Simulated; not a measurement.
## How YHSe (P-6m2) stiffens under pressure

```
Y H Se
1.0
     3.79454    0.00000    0.00000
    -1.89727    3.28617    0.00000
     0.00000    0.00000    3.85108
Y H Se
1 1 1
Cartesian
  0.0000 0.0000 0.0000
  0.0000 2.1908 0.0000
  1.8973 1.0954 1.9255
```

This is the zero-pressure cell. At each pressure cell and atoms are relaxed in this structure, and the constants are slopes of the stress at strains of ±0.005 with relaxed ions (the coefficients that govern stability under load). Level: PBEsol, PAW on the program's default frozen-core files (fitted under PBE), scalar-relativistic; k mesh 6×6×6, strains of ±0.005, fixed occupations, cutoff 420 eV. P is the pressure of the relaxed cell, less that of this one.

```csv
P (GPa),V/V₀,C11 (GPa),C12 (GPa),C13 (GPa),C33 (GPa),C44 (GPa)
0.00,1.0000,183.0,50.8,38.6,191.4,71.9
0.97,0.9895,188.9,53.4,41.9,197.4,75.0
1.98,?,?,?,?,?,?
3.99,0.9602,206.9,61.8,51.6,215.6,84.3
6.96,0.9352,223.4,70.0,61.2,232.9,93.2
9.98,0.9127,239.6,78.6,70.7,249.7,101.9
14.98,0.8804,264.9,93.1,86.4,276.9,115.8
```

**Question.** Does the bulk modulus from the constants agree with the pressure-volume curve?

**Answer.** A third-order Birch-Murnaghan fit to the volumes shown (F against f, f = [(V₀/V)^(2/3) − 1]/2) gives B₀ = 90.4 GPa and B′ = 4.1. Its −V dP/dV stands beside the Reuss value 1/ΣS_ij (i, j ≤ 3):

```csv
P (GPa),from P(V),from the constants
0.00,90.4,90.4
0.97,94.4,94.4
3.99,106.6,106.6
6.96,118.2,118.3
9.98,129.9,129.9
14.98,148.8,148.7
```

**Question.** What are the pressure derivatives at zero pressure?

**Answer.** Slopes at V₀ of quadratic fits in −ln(V/V₀) through the first four rows shown, divided by B₀: dC11/dP = 6.3, dC12/dP = 2.7, dC13/dP = 3.3, dC33/dP = 6.2, dC44/dP = 3.2. The mean slopes up to 4.0 GPa are 6.0, 2.7, 3.2, 6.1, 3.1; curvature and scatter of the constants part the two.

**Question.** Fill the row at 1.98 GPa.

**Answer.** Cubic fits in −ln(V/V₀) through all rows shown give C11 = 195.1, C12 = 56.2, C13 = 45.1, C33 = 203.6, C44 = 78.2 GPa. Computed: V/V₀ = 0.9793, C11 (GPa) = 195.1, C12 (GPa) = 56.2, C13 (GPa) = 45.1, C33 (GPa) = 203.5, C44 (GPa) = 78.1.

**Question.** Does a shear stiffness soften?

**Answer.** C44 goes from 71.9 to 115.8 GPa; (C11 − C12)/2 goes from 66.1 to 85.9 GPa. Neither ends more than 3 % under its start, and the lattice stays mechanically stable over this range.

Known limits: the structure is a database entry and needn't be the stable phase; no other phase was computed; many crystals of this kind change structure within this range, and rows or crossings beyond such a change describe a metastable lattice; frozen-core PAW files fitted under PBE, their cores solved anew for the functional of the run; constants at zero field, no piezoelectric stiffening; phonons weren't checked at these pressures.

Wall time of the runs with 3 atoms in the input: PBEsol relaxation (7 runs), 7.5 to 45 s each; PBEsol elastic-constant run (7 runs), 35 to 39 s each. They ran on one thread of Intel Xeon 6975P-C (Granite Rapids). Launch command: `dft run input.yaml --threads 1 --pin off --max-ram 3072MiB --backend cpu --events-out ev --progress --plain --runs-dir out`. The times give a sense of scale, and aren't a controlled comparison. The hosts were shared with other jobs. The program was a development build.
